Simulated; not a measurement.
## W: pressure and energy less free atoms against volume scale

Results calculated with an electronic-structure code, not measured. Periodic Kohn-Sham DFT of a crystal at fixed atoms, scaled to volume_scale times the given cell; pressure positive in compression, energy less spherical unpolarised free atoms, largest_vzz the field gradient of largest size among the nuclei.

The cell before it is scaled or strained (space group Fm-3m, No. 225):
```
W
1.0
      0.0000     2.0300     2.0300
      2.0300     0.0000     2.0300
      2.0300     2.0300     0.0000
W
1
Direct
  0.00000 0.00000 0.00000
```

Settings of every row: method all-electron LAPW; functional PBE; relativity scalar; k mesh 14x14x14; filling fermi-dirac; smearing width 0.05 eV; basis error target 0.25 meV/atom; nucleus gaussian.

Atom start moment: 0 on all atoms.

Limits: no spin-orbit coupling on heavy atoms.

```
row  volume scale  V (Å³/atom)  pressure (GPa)  energy less free atoms (eV/atom)
  1          0.94       15.727          14.004                          -10.9233
  2          0.95       15.894               ?                                 ?
  3          0.96       16.062           7.169                          -10.9453
  4          0.98       16.396           1.001                          -10.9537
  5          0.99       16.564          -1.855                          -10.9533
  6             1       16.731          -4.567                          -10.9499
  7          1.01       16.898          -7.141                          -10.9438
  8          1.02       17.065          -9.585                           -10.935
  9          1.04         17.4         -14.096                          -10.9102
 10          1.05       17.567         -16.176                          -10.8944
 11          1.06       17.735          -18.15                          -10.8765
```

Question: what pressure and energy less free atoms should row 2 give?

Worked fit of pressure. Take u = (V_r/V)^(2/3) − 1 with V_r = 16.815 Å³ an atom, which is twice the finite (Eulerian) strain; such expansions in the strain, on which the Birch-Murnaghan equation of state is built, carry the rest volume and the bulk modulus. The shown rows have u = 0.0456, 0.03101, 0.01696, 0.01008, 0.00334, -0.00328, -0.00979, -0.02254, -0.02875, -0.03489. Least squares give pressure = −5.8793 + 388.255 × u + 1047.79 × u² GPa; a straight line predicts inner rows, each left out in turn, worse (root mean square 0.55 against 0.0044 GPa). The rows lie off it by 0.000, 0.001, -0.006, 0.004, 0.004, 0.001, -0.005, 0.002, 0.000, 0.000 (root mean square 0.0031 GPa). The pressure vanishes at u = 0.0146, or V = 16.45 Å³ an atom, and there the bulk modulus at fixed shape and fractions is B = −V dP/dV = (2/3)(1 + u) dP/du = 283 GPa. The withheld row has u = 0.03827, so the fit gives −5.8793 + 388.255 × (0.03827) + 1047.79 × (0.03827)² = 10.514 GPa.

The calculation gave 10.498 GPa. The fit lies 0.016 GPa (0.05 % of the column's range) above it; its largest miss of a shown row is 0.006 GPa.

Worked fit of energy less free atoms. Take u = (V_r/V)^(2/3) − 1 with V_r = 16.815 Å³ an atom, which is twice the finite (Eulerian) strain; such expansions in the strain, on which the Birch-Murnaghan equation of state is built, carry the rest volume and the bulk modulus. The shown rows have u = 0.0456, 0.03101, 0.01696, 0.01008, 0.00334, -0.00328, -0.00979, -0.02254, -0.02875, -0.03489. Least squares give energy less free atoms = −10.94715 − 0.9224 × u + 31.685 × u² eV/atom; a straight line predicts inner rows, each left out in turn, worse (root mean square 0.017 against 6.1e-05 eV/atom). The rows lie off it by 0.0000, 0.0000, 0.0000, -0.0001, 0.0000, 0.0000, 0.0001, 0.0001, 0.0000, -0.0001. Its lowest point lies at u = 0.0146, or V = 16.45 Å³ an atom, and the curvature there gives the bulk modulus at fixed shape and fractions, B = (4/9)(1 + u)² E″(u)/V = 282 GPa. The withheld row has u = 0.03827, so the fit gives −10.94715 − 0.9224 × (0.03827) + 31.685 × (0.03827)² = -10.9360 eV/atom.

The calculation gave -10.9361 eV/atom. The fit lies 0.0001 eV/atom (0.13 % of the column's range) above it, one unit of the last digit.

Cost: 11 timed runs behind this needed 9.6 to 25 s of wall time each (median 17 s), on one thread of various Arm Neoverse and Intel Xeon processors. Launch command of the longest: `dft run input.yaml --threads 1 --pin off --max-ram 2048MiB --backend cpu --events-out ev --progress --plain --runs-dir out`. The hosts were shared, and the program was a development build.
